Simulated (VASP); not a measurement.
The system is GdIn3.

```xyz
4
Lattice="4.6393 0.0000 0.0000 0.0000 4.6393 0.0000 0.0000 0.0000 4.6393" Properties=species:S:1:pos:R:3 pbc="T T T"
Gd    0.0000    0.0000    0.0000
In    2.3197    2.3197    0.0000
In    0.0000    2.3197    2.3197
In    2.3197    0.0000    2.3197
```

The cell comes from a database or a generator and needn't be the stable form of this composition.

| Property | Result |
| --- | --- |
| Program | VASP 6.6.1 |
| Task | relaxation of cell and atoms |
| Functional | LDA |
| Potentials or basis | VASP PAW PBE potentials, release 64 (Gd, In_d) |
| Cutoff | 600 eV |
| k mesh | 5 × 5 × 5 |
| Occupations | fermi-dirac, width 0.05 eV |
| Spin | collinear spin, ferromagnetic start |
| Starting moments | [7.0, 0.0, 0.0, 0.0] μB |

At the start: pressure -4.3 GPa; volume 24.96 Å³/atom.

Problem. Where does the relaxation end?

Solution. Over 3 steps the energy falls by 26.1 meV/atom and the volume is 23.15 Å³/atom (-7.2 %); space group Pm-3m (No. 221, to 0.05 Å); moment 6.88 μB per cell.

Step by step:
| step | energy change (eV) | largest force (eV/Å) | pressure (GPa) | volume (Å³) |
| --- | --- | --- | --- | --- |
| 1 | 0.0000 | 0.0000 | -4.27 | 99.85 |
| 2 | -0.0941 | 0.0000 | 1.71 | 90.54 |
| 3 | -0.1045 | 0.0000 | -0.03 | 92.62 |

Final structure:
```cif
data_structure
_symmetry_space_group_name_H-M 'P 1'
_symmetry_Int_Tables_number 1
_cell_length_a 4.5244
_cell_length_b 4.5244
_cell_length_c 4.5244
_cell_angle_alpha 90.000
_cell_angle_beta 90.000
_cell_angle_gamma 90.000
_cell_volume 92.62
loop_
_atom_site_label
_atom_site_type_symbol
_atom_site_fract_x
_atom_site_fract_y
_atom_site_fract_z
_atom_site_occupancy
Gd1 Gd 0.00000 0.00000 0.00000 1
In1 In 0.50000 0.50000 0.00000 1
In2 In 0.00000 0.50000 0.50000 1
In3 In 0.50000 0.00000 0.50000 1
```

Caveat: the PAW data sets were made with another functional, which shifts forces and pressure a little; without U or exact exchange the f levels are misplaced, which can shift volumes.

Run time: the LDA cell relaxation behind this (4 atoms in its input) took 10 min (wall time) on one MPI rank of Intel Xeon 6975P-C (Granite Rapids). The command was `mpirun -np 1 vasp_std > vasp.out`. The host was shared, so the time is rough.
